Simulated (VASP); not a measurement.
# CsH (Pm-3m) in VASP: a series of runs

One crystal, CsH, is run at these levels: PBE; tasks: single point.

Program: VASP 6.6.1. These are calculated values, not measurements. Logs are shortened: lines on timing, memory, paths and dates and some standing lists are left out, and cuts for length are marked.

### Step 1. The crystal as given

The structure is cubic, space group Pm-3m (No. 221). The conventional cell has a = 3.818 Å, b = 3.818 Å, c = 3.818 Å, α = 90.00°, β = 90.00°, γ = 90.00°. Around Cs (site symmetry m-3m) lie 8 H at 3.31 Å. Around H (site symmetry m-3m) lie 8 Cs at 3.31 Å.

The cell comes from a database or a generator and needn't be the stable form of this composition.

### Step 2. Single point, PBE

Input file INCAR:

```
ADDGRID = F ; ALGO = Normal
EDIFF = 1E-6 ; ENCUT = 550
GGA = PE ; ISIF = 2
ISMEAR = 0 ; LASPH = T
LCHARG = F ; LREAL = F
LWAVE = F ; NBANDS = 12
NELM = 100 ; PREC = Accurate
SIGMA = 0.05
```

Input file KPOINTS:

```
k-points
0
Gamma
  7 7 7
```

Input file POSCAR:

```
CsH
1.0
    3.8184085400      0.0000000000      0.0000000000
    0.0000000000      3.8184085400      0.0000000000
    0.0000000000      0.0000000000      3.8184085400
Cs H
1 1
Direct
    0.0000000000      0.0000000000      0.0000000000
    0.5000000000      0.5000000000      0.5000000000
```

Potentials or basis: VASP PAW PBE potentials, release 64 (Cs_sv, H).

Started as:

```
$ cat potpaw_PBE.64/Cs_sv/POTCAR potpaw_PBE.64/H/POTCAR > POTCAR
$ mpirun -np 1 vasp_std > vasp.out
```

OUTCAR:

```text
EDIFF = 1E-6
   ENCUT = 550
   GGA = PE
   ISIF = 2
   ISMEAR = 0
   LASPH = T
   LREAL = F
   NELM = 100
   PREC = Accurate

 Found     20 irreducible k-points:

 Following reciprocal coordinates:
            Coordinates               Weight
  0.000000  0.000000  0.000000      1.000000
  0.142857  0.000000  0.000000      6.000000
  0.285714  0.000000  0.000000      6.000000
  0.428571  0.000000  0.000000      6.000000
  0.142857  0.142857  0.000000     12.000000
  0.285714  0.142857  0.000000     24.000000
   k-points           NKPTS =     20   k-points in BZ     NKDIM =     20   number of bands    NBANDS=     12
   number of dos      NEDOS =    301   number of ions     NIONS =      2
   total plane-waves  NPLWV =  27000
   dimension x,y,z NGX =    30 NGY =   30 NGZ =   30
   dimension x,y,z NGXF=    60 NGYF=   60 NGZF=   60
   ions per type =               1   1
   NGX,Y,Z   is equivalent  to a cutoff of  13.06, 13.06, 13.06 a.u.
   NGXF,Y,Z  is equivalent  to a cutoff of  26.12, 26.12, 26.12 a.u.
 SYSTEM =  unknown system
   PREC   = accura    normal or accurate (medium, high low for compatibility)
   ISTART =      0    job   : 0-new  1-cont  2-samecut
   ICHARG =      2    charge: 1-file 2-atom 10-const
   ISPIN  =      1    spin polarized calculation?
   LNONCOLLINEAR =      F non collinear calculations
   LSORBIT =      F    spin-orbit coupling
   LASPH  =      T    aspherical Exc in radial PAW
   ENCUT  =  550.0 eV  40.42 Ry    6.36 a.u.   7.30  7.30  7.30*2*pi/ulx,y,z
   NELM   =    100;   NELMIN=  2; NELMDL= -5     # of ELM steps
   EDIFF  = 0.1E-05   stopping-criterion for ELM
   LREAL  =      F    real-space projection
   EDIFFG = 0.1E-04   stopping-criterion for IOM
   NSW    =      0    number of steps for IOM
   IBRION =     -1    ionic relax: 0-MD 1-quasi-New 2-CG
   NFREE  =      0    steps in history (QN), initial steepest desc. (CG)
   ISIF   =      2    stress and relaxation
   ISYM   =      2    0-nonsym 1-usesym 2-fastsym
   POTIM  = 0.5000    time-step for ionic-motion
   TEBEG  =    0.0;   TEEND  =   0.0 temperature during run
   PSTRESS=    0.0 pullay stress
   NELECT =      10.0000    total number of electrons
   NUPDOWN=      -1.0000    fix difference up-down
   EMIN   =  10.00;   EMAX   =-10.00  energy-range for DOS
   EFERMI =   0.00;   METHOD = LEGACY
   ISMEAR =     0;   SIGMA  =   0.05  broadening in eV -4-tet -1-fermi 0-gaus
   EFERMI_NEDOS =   21; number of points for ismear=-14 and -15
   IALGO  =     38    algorithm
   IMIX   =      4    mixing-type and parameters
     AMIX     =   0.40;   BMIX     =  1.00
     AMIX_MAG =   1.60;   BMIX_MAG =  1.00
  volume/ion in A,a.u.               =      27.84       187.85
  Fermi-wavevector in a.u.,A,eV,Ry     =   0.923689  1.745519 11.608509  0.853201
  Thomas-Fermi vector in A             =   2.049353
   LORBIT       =      0    0 simple, 1 ext, 2 COOP (PROOUT), +10 PAW based schemes
   GGA     = PE    functional components
   LHFCALC =     F    Hartree Fock is set to
   AEXX    =    0.0000 exact exchange contribution
   IVDW    =     0    specifies the selected vdW correction
   LEPSILON=     F    determine dielectric tensor
   LRPA    =     F    only Hartree local field effects (RPA)
 non-spin polarized calculation
 Gauss-broadening in eV      SIGMA  =   0.05
  energy-cutoff  :      550.00
  volume of cell :       55.67
 maximum number of plane-waves:      1647
 NGX is ok and might be reduce to    30
   NGX = 15   NGY = 15   NGZ = 15

 number of electron      10.0000003 magnetization

 Free energy of the ion-electron system (eV)
  ---------------------------------------------------
  ext. energy  EPLUGINS =         0.00000000
  ---------------------------------------------------
  free energy    TOTEN  =        -4.44515244 eV

  energy without entropy =       -4.44515244  energy(sigma->0) =       -4.44515244

 E-fermi :   0.7184     XC(G=0):  -7.9423

 val. band max:        0.4494142185   @ k =   0.4286   0.4286   0.4286
 cond. band min:       3.4973808625   @ k =   0.4286   0.0000   0.0000
 fundamental gap:      3.0479666440
 Fermi energy:         0.7183688840

 k-point     1 :       0.0000    0.0000    0.0000
  band No.  band energies     occupation
      1     -21.1324      2.00000
      2      -7.2109      2.00000
      3      -7.2109      2.00000
      4      -7.2109      2.00000
      5      -1.2749      2.00000
      6       4.0518      0.00000
      7       4.0518      0.00000
      8       7.8462      0.00000
      9      10.0912      0.00000
     10      10.0912      0.00000
     11      10.0912      0.00000
     12      11.1141      0.00000

 k-point     2 :       0.1429    0.0000    0.0000
  band No.  band energies     occupation
      1     -21.1040      2.00000
      2      -7.5487      2.00000
      3      -7.1827      2.00000
      4      -7.1827      2.00000
      5      -0.9738      2.00000
      6       4.1726      0.00000
      7       4.4259      0.00000
      8       7.3940      0.00000
      9       8.8527      0.00000
     10       8.8527      0.00000
     11      10.1649      0.00000
     12      11.5795      0.00000

 k-point     3 :       0.2857    0.0000    0.0000
  band No.  band energies     occupation
      1     -21.0389      2.00000
      2      -8.2013      2.00000
      3      -7.1181      2.00000
      4      -7.1181      2.00000
      5      -0.3107      2.00000
      6       4.3165      0.00000
      7       4.4815      0.00000
      8       7.5768      0.00000
      9       7.5768      0.00000
     10       8.0507      0.00000
     11      10.3423      0.00000
     12      11.6207      0.00000

 k-point     4 :       0.4286    0.0000    0.0000
  band No.  band energies     occupation
      1     -20.9852      2.00000
      2      -8.6532      2.00000
      3      -7.0649      2.00000
      4      -7.0649      2.00000
      5       0.3276      2.00000
      6       3.4974      0.00000
      7       4.7832      0.00000
      8       6.8768      0.00000
      9       6.8768      0.00000
     10      10.4014      0.00000
     11      10.4987      0.00000
     12      10.5267      0.00000

 k-point     5 :       0.1429    0.1429    0.0000
  band No.  band energies     occupation
      1     -21.0759      2.00000
      2      -7.5511      2.00000
      3      -7.4729      2.00000
      4      -7.1550      2.00000
      5      -0.7251      2.00000
      6       4.3667      0.00000
      7       4.7831      0.00000
      8       6.8129      0.00000
      9       8.6721      0.00000
     10       8.7305      0.00000
     11       9.4316      0.00000
     12      10.8210      0.00000

 k-point     6 :       0.2857    0.1429    0.0000
  band No.  band energies     occupation
      1     -21.0113      2.00000
      2      -8.1555      2.00000
      3      -7.4255      2.00000
      4      -7.0914      2.00000
      5      -0.2150      2.00000
      6       4.3442      0.00000
      7       5.0723      0.00000
      8       6.9585      0.00000
      9       7.6802      0.00000
     10       8.3014      0.00000
     11       9.4312      0.00000
     12      11.0592      0.00000

 [... further k-points ...]

------------------------ aborting loop because EDIFF is reached ----------------------------------------

  FORCE on cell =-STRESS in cart. coord.  units (eV):
  Direction    XX          YY          ZZ          XY          YZ          ZX
  --------------------------------------------------------------------------------------
  -------------------------------------------------------------------------------------
  Total        0.1438435      0.1438435      0.1438435     -0.0000000      0.0000000      0.0000000
  in kB        4.1395560      4.1395560      4.1395560     -0.0000000      0.0000000      0.0000000
  external PRESSURE =       4.1395560 kB  Pullay stress =       0.0000000 kB

 VOLUME and BASIS-vectors are now :
 -----------------------------------------------------------------------------
  energy-cutoff  :      550.00
  volume of cell :       55.67
      direct lattice vectors                 reciprocal lattice vectors
     3.818408540  0.000000000  0.000000000     0.261889211  0.000000000  0.000000000
     0.000000000  3.818408540  0.000000000     0.000000000  0.261889211  0.000000000
     0.000000000  0.000000000  3.818408540     0.000000000  0.000000000  0.261889211

 POSITION                                       TOTAL-FORCE (eV/Angst)
 -----------------------------------------------------------------------------------
      0.00000      0.00000      0.00000         0.000000      0.000000      0.000000
      1.90920      1.90920      1.90920         0.000000      0.000000      0.000000
 -----------------------------------------------------------------------------------
    total drift:                                0.000000     -0.000000     -0.000000

  FREE ENERGIE OF THE ION-ELECTRON SYSTEM (eV)
  ---------------------------------------------------
  free  energy   TOTEN  =        -4.4451524435 eV

  energy  without entropy=       -4.4451524435  energy(sigma->0) =       -4.44515244
```

Wall time 9.6 s (1 thread of Intel Xeon Platinum 8488C (Sapphire Rapids), shared host); peak memory 0.17 GiB.

These settings aren't checked as converged: the numbers below hold their error.

What came out:

* Free energy: -4.4452 eV
* Pressure: 0.4 GPa
* Band gap on the k mesh: 3.05 eV, indirect (least direct gap 3.17 eV)

Caveat: spin-orbit coupling is left out, which moves the levels of the heavy elements; an odd mesh through Γ misses points on the zone boundary, where band edges often lie.

### Step 3. Single point, PBE

Changes to INCAR since step 2:

```diff
@@ -6,3 +6,3 @@
 LWAVE = F ; NBANDS = 12
-NELM = 100 ; PREC = Accurate
+NELM = 100 ; PREC = Low
 SIGMA = 0.05
```

KPOINTS is that of step 2.

POSCAR is that of step 2.

Potentials or basis: VASP PAW PBE potentials, release 64 (Cs_sv, H).

Started as:

```
$ cat potpaw_PBE.64/Cs_sv/POTCAR potpaw_PBE.64/H/POTCAR > POTCAR
$ mpirun -np 1 vasp_std > vasp.out
```

Wall time 4.3 s (1 thread of Intel Xeon Platinum 8488C (Sapphire Rapids), shared host); peak memory 0.12 GiB.

The run converged, but some of its settings lie outside the range that counts as converged, so its numbers aren't taken as properties of the crystal.

What came out:

- Free energy: -4.4451 eV
- Pressure: 0.4 GPa
- Band gap on the k mesh: 3.05 eV, indirect (least direct gap 3.17 eV)

Caveat: spin-orbit coupling is left out, which moves the levels of the heavy elements; an odd mesh through Γ misses points on the zone boundary, where band edges often lie.

### Step 4. Single point, PBE

Changes to INCAR since step 3:

```diff
@@ -6,3 +6,3 @@
 LWAVE = F ; NBANDS = 12
-NELM = 100 ; PREC = Low
+NELM = 100 ; PREC = Normal
 SIGMA = 0.05
```

KPOINTS is that of step 3.

POSCAR is that of step 3.

Started as:

```
$ cat potpaw_PBE.64/Cs_sv/POTCAR potpaw_PBE.64/H/POTCAR > POTCAR
$ mpirun -np 1 vasp_std > vasp.out
```

Run time: 4.8 s. Hardware: 1 thread of Intel Xeon Platinum 8488C (Sapphire Rapids), shared host; peak memory 0.14 GiB.

The run converged, but some of its settings lie outside the range that counts as converged, so its numbers aren't taken as properties of the crystal.

What came out:

```yaml
Free_energy: -4.4451 eV
Pressure: 0.4 GPa
Band_gap_on_the_k_mesh: 3.05 eV, indirect (least direct gap 3.17 eV)
```

Caveat: spin-orbit coupling is left out, which moves the levels of the heavy elements; an odd mesh through Γ misses points on the zone boundary, where band edges often lie.

### Step 5. Single point, PBE

Input file INCAR:

```
ADDGRID = F ; ALGO = Normal
EDIFF = 1E-6 ; ENCUT = 550
GGA = PE ; ISIF = 2
ISMEAR = 0 ; LASPH = T
LCHARG = F ; LREAL = Auto
LWAVE = F ; NBANDS = 12
NELM = 100 ; PREC = Accurate
SIGMA = 0.05
```

KPOINTS is that of step 4.

POSCAR is that of step 4.

Started as:

```
$ cat potpaw_PBE.64/Cs_sv/POTCAR potpaw_PBE.64/H/POTCAR > POTCAR
$ mpirun -np 1 vasp_std > vasp.out
```

Run time: 13 s. Hardware: 1 thread of Intel Xeon Platinum 8488C (Sapphire Rapids), shared host; peak memory 0.16 GiB.

The run converged, but some of its settings lie outside the range that counts as converged, so its numbers aren't taken as properties of the crystal.

What came out:

| Quantity | Value |
| --- | --- |
| Free energy | -4.4452 eV |
| Pressure | 0.4 GPa |
| Band gap on the k mesh | 3.05 eV, indirect (least direct gap 3.17 eV) |

Caveat: spin-orbit coupling is left out, which moves the levels of the heavy elements; an odd mesh through Γ misses points on the zone boundary, where band edges often lie.
